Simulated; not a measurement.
**YRh: how the free axis answers a strain**

YRh, Pm-3m, a = 3.417 Å. The structure is a COD entry; whether it is the stable form wasn't checked. The program: r2SCAN, PAW, 500 eV, Γ-centred 12×12×12 mesh on 2 atoms, Gaussian smearing 0.10 eV; no spin polarisation. Series: biaxial strain in the a-b plane, c and atoms relaxed; x is the strain in per cent. y is the change of c in per cent of 3.417 Å.

```
x (%) y (%)
 -6.0   6.82
 -4.0   4.55
 -2.0   2.90
  0.0   0.00
  2.0      ?
  4.0  -3.53
  6.0  -4.61
```

Q: Fit y = c1 x + c2 x² to the other rows, say what c1 measures, and predict the missing y.

A: Least squares on the rows shown. y = −0.9856 x + 0.03192 x². With no stress along c, c1 = −2C12/C11 = -0.986. With a term in x³ added, the coefficient of x becomes -1.155, 17 % more, which shows how far this figure hangs on the form. At x = 2.0 the fit asked for gives -1.84 %. The run gave -2.13 %, so the fit is 0.29 % too high, within the rms miss on the fitted rows (0.39 %).

Wall times with 2 atoms in the input, where recorded: r2SCAN single point, 8.6 s; r2SCAN cell relaxation (6 runs), 75 to 97 s each. They ran on one thread (processor not recorded). Each time covers all that its run computed. The program was a development build.
